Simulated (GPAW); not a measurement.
# GaAs (P6_3mc) in GPAW: settings compared, part 2 of 2

GPAW 26.7.0. Earlier steps stand in the parts before.

## Step 3: Band structure, WC, spin-orbit coupling, no magnetisation

run.py

```python
import numpy as np
from ase.dft.bandgap import bandgap
from ase.io import read, write
from ase.units import GPa
from gpaw import GPAW, PW, setup_paths
from gpaw.spinorbit import soc_eigenstates

setup_paths.insert(0, '.')

atoms = read('GaAs.xyz')

calc = GPAW(mode=PW(600),
            xc='WC',
            kpts={'size': (6, 6, 3), 'gamma': True},
            occupations={'name': 'fermi-dirac', 'width': 0.05},
            nbands=18,
            convergence={'density': 1e-05, 'energy': 1e-05},
            maxiter=150,
            txt='gpaw.txt')
atoms.calc = calc
energy = atoms.get_potential_energy()
forces = atoms.get_forces()
stress = atoms.get_stress()
calc.write('gs.gpw')
write('result.traj', atoms)
print(f'Energy: {energy:.6f} eV')
print('Forces (eV/A):')
print(forces.round(4))
print('Stress (GPa):', (stress / GPa).round(3))
print('Fermi level:', round(calc.get_fermi_level(), 4), 'eV')
print(f'Gap: {bandgap(calc)[0]:.4f} eV, direct: {bandgap(calc, direct=True)[0]:.4f} eV')

path = atoms.cell.bandpath('GMKGALHA,LM,KH', npoints=80, eps=1e-4)
bs_calc = calc.fixed_density(kpts=path, symmetry='off', nbands=34,
                             convergence={'bands': 'CBM+6.0', 'eigenstates': 1e-6}, txt='bands.txt')
bs = bs_calc.band_structure()
bs.write('bs.json')
print(f'Gap on the path: {bandgap(bs_calc)[0]:.4f} eV')

soc = soc_eigenstates(bs_calc, theta=90, phi=45)
np.savetxt('soc_bands.dat', soc.eigenvalues(), fmt='%.4f')
mesh = soc_eigenstates('gs.gpw', theta=90, phi=45)
np.savetxt('soc_mesh.dat', mesh.eigenvalues(), fmt='%.4f')
print('Fermi level with spin-orbit coupling:', round(mesh.fermi_level, 4), 'eV')
```

GaAs.xyz

```xyz
4
Lattice="3.9935904432 0.0000000000 0.0000000000 -1.9967952216 3.4585507761 0.0000000000 0.0000000000 0.0000000000 6.5861091900" Properties=species:S:1:pos:R:3 pbc="T T T"
As     1.9967952218      1.1528502586      5.7563641512
As    -0.0000000002      2.3057005175      2.4633095562
Ga     1.9967952218      1.1528502586      3.2929498759
Ga    -0.0000000002      2.3057005175      6.5860044709
```

Potentials or basis: PAW data sets generated in the run's folder for this functional, pw.

The run is started by

```bash
$ gpaw-setup -f WC As Ga
$ OMP_NUM_THREADS=1 python run.py
```

It converged, with:

```
Free energy             : -17.8763 eV
Pressure                : 0.7 GPa
Largest force           : 0.018 eV/Å
Band gap on the k mesh  : 0.29 eV, direct
Band gap along the path : 0.29 eV, direct
```

Forces in eV/Å, atoms in the order of the input:
```
As   0.000  0.000 -0.018
As   0.000  0.000 -0.018
Ga   0.000  0.000  0.018
Ga   0.000  0.000  0.018
```

Stress tensor (GPa, compression positive):
```
0.81 0.00 0.00
0.00 0.81 0.00
0.00 0.00 0.61
```

Levels at the corners of the path, in eV from the valence-band top:
| point | band 14 | band 15 | band 16 | band 17 | band 18 | band 19 |
| --- | --- | --- | --- | --- | --- | --- |
| Γ | -0.11 | 0.00 | 0.00 | 0.29 | 0.29 | 0.52 |
| M | -2.58 | -1.34 | -1.34 | 1.11 | 1.11 | 2.12 |
| K | -3.20 | -2.96 | -2.96 | 1.99 | 1.99 | 4.41 |
| Γ | -0.11 | 0.00 | 0.00 | 0.29 | 0.29 | 0.52 |
| A | -0.72 | -0.72 | -0.72 | 1.26 | 1.26 | 1.26 |
| L | -2.20 | -2.20 | -2.20 | 1.08 | 1.08 | 1.08 |
| H | -1.89 | -1.85 | -1.85 | 1.85 | 1.85 | 1.89 |
| A | -0.72 | -0.72 | -0.72 | 1.26 | 1.26 | 1.26 |
| L | -2.20 | -2.20 | -2.20 | 1.08 | 1.08 | 1.08 |
| M | -2.58 | -1.34 | -1.34 | 1.11 | 1.11 | 2.12 |
| K | -3.20 | -2.96 | -2.96 | 1.99 | 1.99 | 4.41 |
| H | -1.89 | -1.85 | -1.85 | 1.85 | 1.85 | 1.89 |

Caveat: spin-orbit coupling was added after a scalar SCF, so levels and gaps hold it while energy, forces, pressure and moments don't; this program's spin-orbit splittings come out too wide for heavy elements.

## Step 4: Band structure, LDA

run.py

```python
from ase.dft.bandgap import bandgap
from ase.io import read, write
from ase.units import GPa
from gpaw import GPAW, PW

atoms = read('GaAs.cif')

calc = GPAW(mode=PW(800),
            xc='LDA',
            kpts={'size': (6, 6, 3), 'gamma': True},
            occupations={'name': 'fermi-dirac', 'width': 0.05},
            setups='hgh',
            nbands=-10,
            convergence={'density': 1e-05, 'energy': 1e-05},
            maxiter=150,
            txt='gpaw.txt')
atoms.calc = calc
energy = atoms.get_potential_energy()
forces = atoms.get_forces()
stress = atoms.get_stress()
calc.write('gs.gpw')
write('result.traj', atoms)
print(f'Energy: {energy:.6f} eV')
print('Forces (eV/A):')
print(forces.round(4))
print('Stress (GPa):', (stress / GPa).round(3))
print('Fermi level:', round(calc.get_fermi_level(), 4), 'eV')
print(f'Gap: {bandgap(calc)[0]:.4f} eV, direct: {bandgap(calc, direct=True)[0]:.4f} eV')

path = atoms.cell.bandpath('GMKGALHA,LM,KH', npoints=60, eps=1e-4)
bs_calc = calc.fixed_density(kpts=path, symmetry='off', nbands=-25,
                             convergence={'bands': 'CBM+6.0', 'eigenstates': 1e-6}, txt='bands.txt')
bs = bs_calc.band_structure()
bs.write('bs.json')
print(f'Gap on the path: {bandgap(bs_calc)[0]:.4f} eV')
```

GaAs.cif

```cif
data_GaAs
_cell_length_a 3.99359044
_cell_length_b 3.99359044
_cell_length_c 6.58610919
_cell_angle_alpha 90.00000000
_cell_angle_beta 90.00000000
_cell_angle_gamma 120.00000000
_space_group_name_H-M_alt 'P6_3mc'
_space_group_name_Hall 'P 6c -2c'
_space_group_IT_number 186
loop_
_space_group_symop_operation_xyz
'x,y,z'
'x-y,x,z+1/2'
'-y,x-y,z'
'-x,-y,z+1/2'
'-x+y,-x,z'
'y,-x+y,z+1/2'
'y,x,z+1/2'
'x,x-y,z'
'x-y,-y,z+1/2'
'-y,-x,z'
'-x,-x+y,z+1/2'
'-x+y,y,z'
loop_
_atom_site_label
_atom_site_type_symbol
_atom_site_symmetry_multiplicity
_atom_site_Wyckoff_symbol
_atom_site_fract_x
_atom_site_fract_y
_atom_site_fract_z
_atom_site_occupancy
As1 As 2 b 0.6666666667 0.3333333333 0.8740159000 1
Ga1 Ga 2 b 0.6666666667 0.3333333333 0.4999841000 1
```

Potentials or basis: HGH pseudopotentials, pw.

The run is started by

```bash
$ OMP_NUM_THREADS=1 python run.py
```

Hardware: 1 thread of Arm Neoverse V1, shared host.

It converged, with:

```yaml
Free_energy: -471.7340 eV
Pressure: -4.9 GPa
Largest_force: 0.015 eV/Å
Band_gap_on_the_k_mesh: 0.41 eV, direct
Band_gap_along_the_path: 0.41 eV, direct
```

Forces in eV/Å, atoms in the order of the input:
```
As   0.000  0.000  0.015
As   0.000  0.000  0.015
Ga   0.000  0.000 -0.015
Ga   0.000  0.000 -0.015
```

Levels at the corners of the path, in eV from the valence-band top:
| point | band 4 | band 5 | band 6 | band 7 | band 8 | band 9 | band 10 | band 11 | band 12 | band 13 |
| --- | --- | --- | --- | --- | --- | --- | --- | --- | --- | --- |
| Γ | -1.23 | -1.23 | -0.19 | 0.00 | 0.00 | 0.41 | 0.68 | 3.52 | 3.52 | 3.90 |
| M | -5.85 | -4.07 | -2.67 | -2.40 | -1.20 | 1.29 | 2.29 | 3.77 | 4.59 | 5.55 |
| K | -6.29 | -4.49 | -3.03 | -3.03 | -2.80 | 2.19 | 4.78 | 4.78 | 6.30 | 6.30 |
| Γ | -1.23 | -1.23 | -0.19 | 0.00 | 0.00 | 0.41 | 0.68 | 3.52 | 3.52 | 3.90 |
| A | -4.29 | -0.70 | -0.70 | -0.70 | -0.70 | 1.42 | 1.42 | 4.34 | 4.34 | 4.34 |
| L | -6.72 | -2.18 | -2.18 | -2.06 | -2.06 | 1.25 | 1.25 | 2.92 | 2.92 | 6.86 |
| H | -6.72 | -3.82 | -3.82 | -1.71 | -1.71 | 2.04 | 2.04 | 4.72 | 4.72 | 6.28 |
| A | -4.29 | -0.70 | -0.70 | -0.70 | -0.70 | 1.42 | 1.42 | 4.34 | 4.34 | 4.34 |
| L | -6.72 | -2.18 | -2.18 | -2.06 | -2.06 | 1.25 | 1.25 | 2.92 | 2.92 | 6.86 |
| M | -5.85 | -4.07 | -2.67 | -2.40 | -1.20 | 1.29 | 2.29 | 3.77 | 4.59 | 5.55 |
| K | -6.29 | -4.49 | -3.03 | -3.03 | -2.80 | 2.19 | 4.78 | 4.78 | 6.30 | 6.30 |
| H | -6.72 | -3.82 | -3.82 | -1.71 | -1.71 | 2.04 | 2.04 | 4.72 | 4.72 | 6.28 |

Caveat: HGH potentials are hard and often keep d shells in the core, so these values are rough.

## Step 5: Equation of state, PBE

run.py

```python
from ase import Atoms
from ase.eos import EquationOfState
from ase.io import Trajectory
from ase.units import GPa
from gpaw import GPAW, PW, setup_paths

setup_paths.insert(0, '.')

atoms = Atoms(['As', 'As', 'Ga', 'Ga'],
              cell=[[3.9935904432, 0.0, 0.0],
                    [-1.9967952216, 3.4585507761, 0.0],
                    [0.0, 0.0, 6.58610919]],
              scaled_positions=[[0.6666666667, 0.3333333333, 0.8740159],
                                [0.3333333333, 0.6666666667, 0.3740159],
                                [0.6666666667, 0.3333333333, 0.4999841],
                                [0.3333333333, 0.6666666667, 0.9999841]],
              pbc=True)

traj = Trajectory('eos.traj', 'w')
volumes, energies = [], []
for x in [0.94, 0.96, 0.98, 1.0, 1.02, 1.04, 1.06]:
    a = atoms.copy()
    a.set_cell(atoms.cell * x**(1 / 3), scale_atoms=True)
    calc = GPAW(mode=PW(600),
                xc='PBE',
                kpts={'size': (6, 6, 3), 'gamma': True},
                occupations={'name': 'fermi-dirac', 'width': 0.05},
                setups={'As': 'jth', 'Ga': 'jth'},
                nbands=-10,
                convergence={'density': 1e-05, 'energy': 1e-05},
                maxiter=150,
                txt=f'eos-{x:.2f}.txt')
    a.calc = calc
    energies.append(a.get_potential_energy(force_consistent=True))
    volumes.append(a.get_volume())
    p = -a.get_stress()[:3].mean() / GPa
    calc.write(f'eos-{x:.2f}.gpw')
    traj.write(a)
    print(f'{x:.2f} {volumes[-1]:10.4f} A^3 {energies[-1]:14.6f} eV {p:9.3f} GPa', flush=True)

v0, e0, B = EquationOfState(volumes, energies, eos='birchmurnaghan').fit()
print(f'V0 = {v0:.4f} A^3, E0 = {e0:.6f} eV, B0 = {B / GPa:.2f} GPa')
```

Potentials or basis: JTH PAW 2.0, PBE, pw.

The run is started by

```bash
$ OMP_NUM_THREADS=1 python run.py
```

The run converged. Its results:

```
Equilibrium volume                        : 23.72 Å³/atom
Bulk modulus at fixed shape and positions : 59 GPa
Pressure derivative of the bulk modulus   : 5.2 (rough: it moves with the points fitted)
```

Energy against volume, from the lowest point:
| volume (Å³/atom) | energy (meV/atom) |
| --- | --- |
| 21.377 | 52.83 |
| 21.832 | 32.88 |
| 22.287 | 18.14 |
| 22.742 | 8.08 |
| 23.197 | 2.19 |
| 23.652 | 0.00 |
| 24.106 | 1.03 |

Caveat: the program truncates these outside data sets; the cell was scaled at fixed shape and fractional positions, which overstates the stiffness of a crystal with free parameters, most of all of layers and chains.

## Step 6: Equation of state, vdW-DF

run.py

```python
from ase.eos import EquationOfState
from ase.io import Trajectory, read
from ase.units import GPa
from gpaw import GPAW, PW

atoms = read('POSCAR')

traj = Trajectory('eos.traj', 'w')
volumes, energies = [], []
for x in [0.94, 0.96, 0.98, 1.0, 1.02, 1.04, 1.06]:
    a = atoms.copy()
    a.set_cell(atoms.cell * x**(1 / 3), scale_atoms=True)
    calc = GPAW(mode=PW(600),
                xc={'name': 'vdW-DF', 'backend': 'libvdwxc'},
                kpts={'size': (6, 6, 3), 'gamma': True},
                occupations={'name': 'fermi-dirac', 'width': 0.05},
                nbands=18,
                convergence={'density': 1e-05, 'energy': 1e-05},
                maxiter=150,
                txt=f'eos-{x:.2f}.txt')
    a.calc = calc
    energies.append(a.get_potential_energy(force_consistent=True))
    volumes.append(a.get_volume())
    calc.write(f'eos-{x:.2f}.gpw')
    traj.write(a)
    print(f'{x:.2f} {volumes[-1]:10.4f} A^3 {energies[-1]:14.6f} eV', flush=True)

v0, e0, B = EquationOfState(volumes, energies, eos='birchmurnaghan').fit()
print(f'V0 = {v0:.4f} A^3, E0 = {e0:.6f} eV, B0 = {B / GPa:.2f} GPa')
```

POSCAR

```
GaAs
1.0
    3.9935904432      0.0000000000      0.0000000000
   -1.9967952216      3.4585507761      0.0000000000
    0.0000000000      0.0000000000      6.5861091900
As Ga
2 2
Direct
    0.6666666667      0.3333333333      0.8740159000
    0.3333333333      0.6666666667      0.3740159000
    0.6666666667      0.3333333333      0.4999841000
    0.3333333333      0.6666666667      0.9999841000
```

Potentials or basis: GPAW PAW data sets (gpaw-data 1.2.1), pw.

The run is started by

```bash
$ OMP_NUM_THREADS=1 python run.py
```

The run converged. Its results:

- Equilibrium volume: 25.29 Å³/atom (rough: see the caveat)
- Bulk modulus at fixed shape and positions: 52 GPa (rough)

Energy against volume, from the lowest point:
```
volume (Å³/atom)  energy (meV/atom)
          21.377             127.68
          21.832              93.08
          22.287              64.58
          22.742              41.58
          23.197              23.50
          23.652               9.80
          24.106               0.00
```

Caveat: the minimum lies near or beyond the end of the volumes run; the cell was scaled at fixed shape and fractional positions, which overstates the stiffness of a crystal with free parameters, most of all of layers and chains; the PAW data sets were made with another functional, which shifts forces and pressure a little.

## Step 7: The runs side by side

```tsv
task	level	potentials or basis	spin	band path	band points	data set	spin axis theta (degrees)	spin axis phi (degrees)	gap on the mesh (eV)	pressure (GPa)
band structure	LDA	JTH PAW 2.0, LDA, pw	off	GMKGALHA,LM,KH	60	As jth, Ga jth	-	-	0.23	-2.4
band structure	WC	PAW data sets generated in the run's folder for this functional, pw	SOC, no magnetisation	GMKGALHA,LM,KH	80	-	90	45	0.29	0.7
equation of state	PBE	JTH PAW 2.0, PBE, pw	off	-	-	As jth, Ga jth	-	-	-	-
equation of state	vdW-DF	GPAW PAW data sets (gpaw-data 1.2.1), pw	off	-	-	-	-	-	-	-
```

Alike in all rows: cell as given; k mesh 6 × 6 × 3; cutoff (eV) 600; smearing fermi-dirac 0.05 eV.

Caveats: the program truncates these outside data sets (some runs); the cell was scaled at fixed shape and fractional positions, which overstates the stiffness of a crystal with free parameters, most of all of layers and chains (some runs); spin-orbit coupling was added after a scalar SCF, so levels and gaps hold it while energy, forces, pressure and moments don't (some runs); this program's spin-orbit splittings come out too wide for heavy elements (some runs); the minimum lies near or beyond the end of the volumes run (some runs); the PAW data sets were made with another functional, which shifts forces and pressure a little (some runs).

Absolute energies hang on the potentials; compare differences alone.
